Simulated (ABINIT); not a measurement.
MnO:

```
Mn O
1.0
     0.00000    2.22391    2.22391
     2.22391    0.00000    2.22391
     2.22391    2.22391    0.00000
Mn O
1 1
Direct
  0.00000 0.00000 0.00000
  0.50000 0.50000 0.50000
```

The cell is a database's computed one.

- Program: ABINIT 10.8.3 (patched build)
- Task: relaxation of cell and atoms
- Functional: LDA
- Potentials or basis: JTH PAW LDA v2.0
- Cutoff: 707 eV
- k mesh: 8 × 8 × 8
- Occupations: fermi-dirac, width 0.05 eV
- Spin: collinear spin, ferromagnetic start
- Starting moments: [4.0, 0.0] μB

At the start: pressure -15.6 GPa; volume 11.00 Å³/atom.

**Question.** Where does the relaxation end?

**Answer.** Over 6 steps the energy falls by 92.4 meV/atom and the volume is 9.33 Å³/atom (-15.2 %); space group Fm-3m (No. 225, to 0.05 Å); moment 3.93 μB per cell.

The path:
```
step  energy change (eV)  largest force (eV/Å)  pressure (GPa)  volume (Å³)
   1              0.0000                0.0000          -15.60        22.00
   2             -0.0837                0.0000          -11.07        20.96
   3             -0.1830                0.0000           -2.17        18.92
   4             -0.1841                0.0000            1.44        18.49
   5             -0.1848                0.0000           -0.06        18.66
   6             -0.1848                0.0000            0.00        18.65
```

Final structure:
```cif
data_structure
_symmetry_space_group_name_H-M 'P 1'
_symmetry_Int_Tables_number 1
_cell_length_a 2.9768
_cell_length_b 2.9768
_cell_length_c 2.9768
_cell_angle_alpha 60.000
_cell_angle_beta 60.000
_cell_angle_gamma 60.000
_cell_volume 18.65
loop_
_atom_site_label
_atom_site_type_symbol
_atom_site_fract_x
_atom_site_fract_y
_atom_site_fract_z
_atom_site_occupancy
Mn1 Mn 0.00000 0.00000 0.00000 1
O1 O 0.50000 0.50000 0.50000 1
```

Caveat: the volume moved by over 15 %; a cell with one magnetic atom can't hold antiferromagnetic order, which such compounds often take.

Time and hardware: a run of the LDA cell relaxation behind this (2 atoms in its input) took 55 s of wall time on 4 MPI ranks of Arm Neoverse V2. Launch command: `mpirun --bind-to none -np 4 abinit run.abi > log 2>&1`. The host was shared with other jobs.
